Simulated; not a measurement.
## AlGaAs₂: two-dimensional strain map

Level of theory: DFT PBEsol, scalar-relativistic, plane waves, PAW. Cutoff 420 eV, Γ-centred 12×12×12 k-points, Gaussian smearing of 0.05 eV. No spin polarisation. Energies are free energies at this smearing, counted from the undisturbed cell; pressure is positive in compression.

The starting cell (relaxed at this level; it needn't be the usual structure):

```
CELL_PARAMETERS angstrom
2.00427 1.15717 6.54431
-2.00427 1.15717 6.54431
0.00000 -2.31433 6.54431
ATOMIC_POSITIONS crystal
Al 0.99977 0.99977 0.99977
Ga 0.50013 0.50013 0.50013
As 0.12500 0.12500 0.12500
As 0.62509 0.62509 0.62509
```

The cell is strained by p along both x and y and by q along z, fractional coordinates fixed. Points are written (p, q).

Energy above the undisturbed cell in meV/atom (a dash: not computed):

| p \ q | -0.030 | -0.015 | 0.000 | 0.015 | 0.030 |
| --- | --- | --- | --- | --- | --- |
| -0.030 | 44.9 | 32.6 | 26.7 | ? | ? |
| -0.015 | 21.2 | – | 6.3 | – | 13.6 |
| 0.000 | 12.0 | 2.8 | 0.0 | ? | 9.9 |
| 0.030 | ? | – | 22.4 | – | 36.9 |

Task: Fill in the withheld energies.

Result: (-0.030, 0.015): 26.4; (-0.030, 0.030): 30.9; (0.000, 0.015): 2.6; (0.030, -0.030): 29.5.

Cost: 16 of the runs behind this (PBEsol single point; inputs of 4 atoms) took 8.7 to 15 s of wall time each (median 9.7 s), on 1 to 2 threads of AMD EPYC 9R45 (Zen 5) or Intel Xeon 6975P-C (Granite Rapids). The hosts were shared, so the times are rough. The program was a development build.
